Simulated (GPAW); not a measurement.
## YHSe in GPAW: convergence with k mesh

YHSe:

```
Y Se H
1.0
     3.84093    0.00000    0.00000
    -1.92047    3.32634    0.00000
     0.00000    0.00000    3.91555
Y Se H
1 1 1
Direct
  0.00000 0.00000 0.00000
  0.66667 0.33333 0.50000
  0.33333 0.66667 0.00000
```

The cell comes from a database or a generator and needn't be the stable form of this composition.

| Quantity | Value |
| --- | --- |
| Program | GPAW 26.7.0 |
| Task | convergence study |
| Functional | LDA |
| Potentials or basis | the program's PAW data sets (release 1.2.1) made for this functional |
| Cutoff | 600 eV |
| Basis | pw |
| k mesh | 2 × 2 × 2 |
| Occupations | fermi-dirac, width 0.05 eV |
| Spin | no spin polarisation |

These are the settings of the first run; the series varies k mesh, with any setting tied to it.

Hardware: 1 thread of Arm Neoverse V1 (shared host).

Problem. The values tried are 2 × 2 × 2, 3 × 3 × 2, 4 × 4 × 3, 4 × 4 × 4, 5 × 5 × 4, 6 × 6 × 5, 7 × 7 × 6, 9 × 9 × 8, 11 × 11 × 9, loosest first. From which on does the energy stay within 1 meV/atom of the tightest run that finished?

Solution. From 6 × 6 × 5 on.

```tsv
k mesh	energy less the tightest run, at zero smearing (meV/atom)	pressure (GPa)	gap on the mesh (eV)	SCF cycles	CPU time (s)	peak memory (GiB)
2 × 2 × 2	180.21	-3.57	1.343	10	4.4	0.14
3 × 3 × 2	77.32	-4.76	1.362	10	5.4	0.15
4 × 4 × 3	13.35	-5.58	1.643	10	6.6	0.15
4 × 4 × 4	7.43	-5.70	1.361	10	8.9	0.15
5 × 5 × 4	2.44	-5.82	1.367	10	11	0.15
6 × 6 × 5	0.61	-5.86	1.475	10	14	0.16
7 × 7 × 6	0.18	-5.87	1.370	10	21	0.17
9 × 9 × 8	0.02	-5.88	1.370	10	37	0.19
11 × 11 × 9	0.00	-5.88	1.403	10	50	0.21
```

Against the tightest run, the pressure stays within 0.1 GPa from 5 × 5 × 4 on. Not settled before the last step: the gap on the mesh (to 0.01 eV). Meshes of other sizes hit other points, so gaps and Fermi surfaces needn't settle smoothly. The tightest run that finished is the yardstick and may itself not be fully converged.

Caveat, for the tightest run too: an odd mesh through Γ misses points on the zone boundary, where band edges often lie.
